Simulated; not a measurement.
# NiS (P6_3/mmc): equation of state

The task here is to estimate one member of a computed series from the others.

Method: DFT PBE, scalar-relativistic, plane waves, PAW.

Spin polarisation is switched off on purpose; where the compound carries moments, volume, stiffness and gap are then not the real material's.

## Starting point

The structure is hexagonal, space group P6_3/mmc (No. 194). The conventional cell has a = 3.449 Å, b = 3.449 Å, c = 5.194 Å, α = 90.00°, β = 90.00°, γ = 120.00°. Around Ni (site symmetry -3m) lie 6 S at 2.38 Å and 2 Ni at 2.60 Å. S (site symmetry -6m2) has 6 Ni at 2.38 Å as nearest neighbours.

As a file:

```cif
data_structure
_symmetry_space_group_name_H-M 'P 1'
_symmetry_Int_Tables_number 1
_cell_length_a 3.4488
_cell_length_b 3.4488
_cell_length_c 5.1938
_cell_angle_alpha 90.000
_cell_angle_beta 90.000
_cell_angle_gamma 120.000
_cell_volume 53.50
loop_
_atom_site_label
_atom_site_type_symbol
_atom_site_fract_x
_atom_site_fract_y
_atom_site_fract_z
_atom_site_occupancy
Ni1 Ni 0.00000 0.00000 0.00000 1
Ni2 Ni 0.00000 0.00000 0.50000 1
S1 S 0.33333 0.66667 0.25000 1
S2 S 0.66667 0.33333 0.75000 1
```

An earlier run at PBE left this cell at 13.375 Å³/atom and 0.01 GPa (12×12×6 mesh).

Volume factors to run: 0.980, 1.020, 0.960, 1.040.

Set-up of the first run:

File input.yaml:

```yaml
crystal:
  lattice:
    - [3.4256957659, 0.0, 0.0]
    - [-1.712847883, 2.9667395589, 0.0]
    - [0.0, 0.0, 5.1589056094]
  atoms:
    - { symbol: Ni, position: [0.0, 0.0, 0.0] }
    - { symbol: Ni, position: [0.0, 0.0, 0.5] }
    - { symbol: S, position: [0.3333333333, 0.6666666667, 0.25] }
    - { symbol: S, position: [0.6666666667, 0.3333333333, 0.75] }
basis:
  ecutwfc: 420
  ecutrho_ratio: 4
kpoints:
  mp_grid: { grid: [12, 12, 6] }
hamiltonian:
  xc: pbe
scf:
  occupations: { method: gaussian, width: 0.05 }
output:
  forces: true
  stress: true
  eigenvalues: true
relax:
  f_tol: 0.01
  max_steps: 40
  cell: { stress_tol: 0.1, fix: [volume] }
```

Started as:

```bash
dft run input.yaml --threads 1 --pin off --max-ram 2560MiB --backend cpu --events-out ev --progress --plain --runs-dir out
```

Steps of the session up to this table: Scaling the volume by 0.980; At 1.020 of the relaxed volume; At 0.960 of the relaxed volume; Volume × 1.040.

One of the session's tables, all rows but one given; the rest of the session is left out.

| volume (Å³/atom) | energy (meV/atom) | pressure (GPa) |
| --- | --- | --- |
| 12.840 | 9.82 | 6.14 |
| 13.108 | ? | ? |
| 13.375 | 0.00 | 0.01 |
| 13.643 | 2.21 | -2.57 |
| 13.910 | 8.48 | -4.87 |

Q: Estimate the row for volume (Å³/atom) = 13.108 from the others.

Worked estimate for «energy (meV/atom)». A straight line through the neighbours (12.840, 9.82) and (13.375, 0.00) gives 9.82 + (0.00 − 9.82) × (13.108 − 12.840) / (13.375 − 12.840) = 4.90; a parabola fitted to 3 rows on both sides gives 2.53.

**Answer.** energy (meV/atom): 2.35; pressure (GPa): 2.90. In «energy (meV/atom)» the line misses by +2.55 and the parabola by +0.18.

volume (Å³/atom), energy (meV/atom) and a bar:
```
    12.84        9.8 ##############################
    13.11        2.4 #######
    13.38        0.0 
    13.64        2.2 #######
    13.91        8.5 ##########################
```

Timing: 5 of the runs behind this (inputs of 4 atoms) took 12 to 52 s of wall time each (median 14 s), on one thread of Arm Neoverse V2. The hosts were shared with other jobs. The program was a development build.
